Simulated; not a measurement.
A plane-wave DFT run (scalar-relativistic PAW potentials unless the input names others): input and command.

```yaml
crystal:
  lattice:
    - [11.0967523774, 0.0, 0.0]
    - [0.0, 3.9844082481, 0.0]
    - [0.0, 0.0, 4.2315428581]
  atoms:
    - { symbol: Sn, position: [0.1193462673, 0.2362961035, 0.0941380523] }
    - { symbol: Sn, position: [0.3821927909, 0.7362961035, 0.5941380523] }
    - { symbol: Sn, position: [0.6193462673, 0.2362961035, 0.3737990525] }
    - { symbol: Sn, position: [0.8821927909, 0.7362961035, 0.8737990525] }
    - { symbol: S, position: [0.8533462424, 0.25, 0.4747534667] }
    - { symbol: S, position: [0.6466537576, 0.75, 0.9747534667] }
    - { symbol: S, position: [0.3533462424, 0.25, 0.0252465333] }
    - { symbol: S, position: [0.1466537576, 0.75, 0.5252465333] }
basis:
  ecutwfc: 420
kpoints:
  mp_grid: { grid: [4, 8, 6] }
hamiltonian:
  xc: pbesol
  hubbard: { sites: [{ species: Sn, l: p, u_eff: -5.0 }] }
scf:
  occupations: { method: gaussian, width: 0.05 }
  max_iter: 60
output:
  forces: true
  eigenvalues: true
  stress: true
```

```bash
dft run input.yaml --threads 2 --pin off --max-ram 5120MiB --backend cpu --events-out ev --progress --plain --runs-dir out
```

Abridged log:
```
Basis set: ecut = 420 eV, 3651 PW (Γ), exchange–correlation on 150×54×60 points (8 copies of the dense FFT grid, shifted against one another)
Bands: 48, of which v1, the nominal top of the filled ones, is band 40 counted from 1 (39 counted from 0)
Symmetry: 1 space group operations
k-points: 100 of 192 (time reversal used)
SCF iter   1: F=—  HF=-27355.942606 eV  |F-HF|=—  |Δ(HF+E_count)|=         —  Δρ=2.26e-2  dr2=1.23e0  ethr=1.56e-3  ⟨swp⟩=1.0  Hψ=25206  notcnv=0
SCF iter   2: F=—  HF=-27355.637393 eV  |F-HF|=—  |Δ(HF+E_count)|=   3.05e-1  Δρ=1.07e-2  dr2=1.91e-1  ethr=1.54e-3  ⟨swp⟩=3.6  Hψ=9488  notcnv=0  defer=1
SCF iter   3: F=—  HF=-27355.597028 eV  |F-HF|=—  |Δ(HF+E_count)|=   4.04e-2  Δρ=3.83e-3  dr2=2.73e-2  ethr=2.38e-4  ⟨swp⟩=2.8  Hψ=7237  notcnv=0  defer=52
SCF iter   4: F=—  HF=-27355.593862 eV  |F-HF|=—  |Δ(HF+E_count)|=   3.17e-3  Δρ=7.30e-4  dr2=1.37e-3  ethr=3.41e-5  ⟨swp⟩=2.3  Hψ=6257  notcnv=0  defer=52
SCF iter   5: F=—  HF=-27355.594009 eV  |F-HF|=—  |Δ(HF+E_count)|=   1.47e-4  Δρ=2.56e-4  dr2=2.27e-4  ethr=1.71e-6  ⟨swp⟩=2.1  Hψ=6510  notcnv=0  defer=52
SCF iter   6: F=—  HF=-27355.594044 eV  |F-HF|=—  |Δ(HF+E_count)|=   3.54e-5  Δρ=1.23e-4  dr2=1.20e-4  ethr=2.84e-7  ⟨swp⟩=2.7  Hψ=7764  notcnv=0  defer=52
SCF iter   7: F=—  HF=-27355.594035 eV  |F-HF|=—  |Δ(HF+E_count)|=   8.67e-6  Δρ=3.79e-5  dr2=3.61e-6  ethr=1.50e-7  ⟨swp⟩=1.9  Hψ=5435  notcnv=0  defer=52
SCF iter   8: F=—  HF=-27355.594040 eV  |F-HF|=—  |Δ(HF+E_count)|=   4.61e-6  Δρ=1.35e-5  dr2=1.90e-6  ethr=4.51e-9  ⟨swp⟩=2.4  Hψ=7155  notcnv=0  defer=52
SCF iter   9: F=-27355.594040 eV  HF=-27355.594040 eV  |F-HF|=3.79e-8  |Δ(HF+E_count)|=   9.80e-8  Δρ=5.29e-6  dr2=9.85e-8  ethr=1.25e-10  ⟨swp⟩=6.2  Hψ=20158  notcnv=0
SCF 1 converged in 9 iterations: F = -27355.594040 eV  dr2 = 9.85e-8
SCF converged after 9 iterations
Free energy (F): -27355.594040 eV
Harris-Foulkes:  -27355.594040 eV  (|F-HF|=3.79e-8)
Internal energy: -27355.594040 eV  (E = F + TS)
E sigma→0 (E₀):  -27355.594040 eV
Fermi energy:    8.659885 eV
--- Forces (eV/Å), atoms counted from 1 ---
  atom   1  Sn    -0.00132960     0.03699505     0.23346421
  atom   2  Sn    -0.05014403     0.03494390     0.23523736
  atom   3  Sn    -0.09239393     0.12463272     0.13056426
  atom   4  Sn     0.04656308     0.12169577     0.12368356
  atom   5  S     -0.05470964    -0.12245913    -0.08536924
  atom   6  S      0.10128039    -0.12359247    -0.08883498
  atom   7  S      0.01291703    -0.03590758    -0.27373672
  atom   8  S      0.03780973    -0.03630863    -0.27502411
--- Stress (GPa, compression-positive) ---
       -1.993077       0.004857       0.005467
        0.004857      -2.149060       0.173891
        0.005467       0.173891      -1.407259
  P = ⅓ Tr σ = -1.8498 GPa (-18.498 kbar)
Occupation matrices written to <dir>
```

Task: Find the fault.

Result: The fault is an enormous or negative U (hamiltonian.hubbard: not typed → {"sites": [{"species": "Sn", "l": "p", "u_eff": -5.0}]}, the first being the value of the sound run). Setting it back cures it. The run converged all the same, with an energy at zero smearing 1.6 eV/atom below the reference's (the Hamiltonian itself differs), pressure -1.85 GPa, largest force 0.280 eV/Å, gap on the mesh 0.33 eV, so convergence alone doesn't show that an input is right. A reference run from the same start on usual settings converged with pressure 0.15 GPa, largest force 0.285 eV/Å, gap on the mesh 0.74 eV.

Time: 21 s on 2 threads of AMD EPYC 9R45 96-Core Processor (Zen 5), with other jobs on the host, peak memory 1.3 GiB.